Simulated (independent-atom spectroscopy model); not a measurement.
## YbZn₂P₂: microprobe k-ratios

Material: YbZn₂P₂, density 6.387 g/cm³ (from a cell in the Crystallography Open Database). Simulated microprobe data: single-scattering Monte Carlo (8000 tracks, Dirac elastic cross sections, Joy-Luo stopping), k-ratios against notional pure-element standards, absorption on the way out, no fluorescence or Coster-Kronig feeding. H to Be give no line.

Input settings:

```yaml
task: "epma"
elements: ["Yb", "Zn", "P"]
counts: [1, 2, 2]
density: 6.387   # g/cm^3
beam_energy: 15.0   # keV
take_off_angle: 40   # deg
```

Beam 15 keV at normal incidence, take-off angle 40°.

| line | mass share (%) | k-ratio | k / mass fraction | escaping fraction | mean depth (nm) |
| --- | --- | --- | --- | --- | --- |
| Yb Lα | 47.3 | 0.407 | 0.86 | 0.98 | 180 |
| Zn Kα | 35.8 | 0.385 | 1.08 | 0.99 | 170 |
| P Kα | 16.9 | 0.118 | 0.70 | 0.54 | 270 |

Run: 0.51 s of CPU time on 1 thread of Intel(R) Xeon(R) Processor @ 2.60GHz (shared host), peak memory 0.87 GiB. The time includes the standards where they had not yet been cached.
